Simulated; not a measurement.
**Cs3AlF6 from LDA upwards**

The starting cell, a database entry at a slightly rescaled volume:

```xyz
10
Lattice="0.0000 4.6520 4.6520 4.6520 0.0000 4.6520 4.6520 4.6520 0.0000" Properties=species:S:1:pos:R:3 pbc="T T T"
Cs    2.3260    2.3260    2.3260
Cs    6.9780    6.9780    6.9780
Cs    0.0000    0.0000    0.0000
Al    4.6520    4.6520    4.6520
F     4.6520    2.8619    4.6520
F     6.4421    4.6520    4.6520
F     4.6520    6.4421    4.6520
F     2.8619    4.6520    4.6520
F     4.6520    4.6520    2.8619
F     4.6520    4.6520    6.4421
```

Atoms and cell were relaxed at zero pressure with plane-wave PAW DFT (one set of PAW datasets, made under PBE, for all functionals; 420 eV, r2SCAN 500 eV; 6×6×6 Γ-centred mesh, fermi-dirac occupations of width 0.020 eV; no spin polarisation, no spin-orbit coupling, no dispersion correction), keeping the symmetry (Fm-3m, No. 225).

Task: How do the functionals compare?

Result: The relaxed conventional cells:

```csv
functional,a (Å),volume (Å³/atom),formation energy (eV/atom)
LDA,9.022,18.36,-3.384
PBEsol,9.220,19.60,-3.156
PBE,9.419,20.89,-3.123
r2SCAN,9.264,19.88,-3.409
```

LDA gives the smallest volume and PBE the largest, 13.8 % more, the usual order, since LDA overbinds and PBE's gradient terms loosen the lattice. PBEsol lies 6.8 % and r2SCAN 8.3 % over LDA. The formation energies span 0.29 eV an atom, lowest under r2SCAN.

Caveats: each relaxation keeps the start's symmetry, so a distorted cell may lie lower; computed cells are at 0 K with fixed nuclei; formation energies are at zero smearing against the elements' usual phases under the same functional, gases as free molecules, uncorrected.

Timing: 5 timed runs behind this (inputs of 10 atoms) took 9.3 to 16 s of wall time each (median 9.7 s), on 4 threads of Intel Xeon 6975P-C (Granite Rapids). Launch command: `dft run input.yaml --threads 4 --pin off --max-ram 10240MiB --backend cpu --events-out ev --progress --plain --runs-dir out`. The hosts were shared, so the times are rough. The program was a development build.
